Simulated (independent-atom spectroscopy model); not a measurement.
Neutron scattering length density of SrGaGeH

Material: SrGaGeH, density 4.999 g/cm³ (from a cell in the Crystallography Open Database). Computed from tabulated neutron scattering lengths and cross sections; absorption goes as the wavelength, and magnetic scattering is left out.

Input settings:

```yaml
task: "neutron"
elements: ["Sr", "Ga", "Ge", "H"]
counts: [1, 1, 1, 1]
density: 4.999   # g/cm^3
wavelength: 1.798   # A
hydrogen: "natural"
```

Wavelength 1.798 Å, hydrogen as the natural mixture.

- Scattering length density: 2.44 × 10⁻⁶ Å⁻²
- Critical q: 0.0111 Å⁻¹
- Absorption coefficient: 0.0855 cm⁻¹
- Incoherent coefficient: 1.05 cm⁻¹
- N × coherent cross section (no crystal structure): 0.300 cm⁻¹
- 1/e length, absorption and incoherent: 8.80 mm
- X-ray scattering length density at Cu Kα (rₑNΣf₁, Henke): 36.5 × 10⁻⁶ Å⁻²
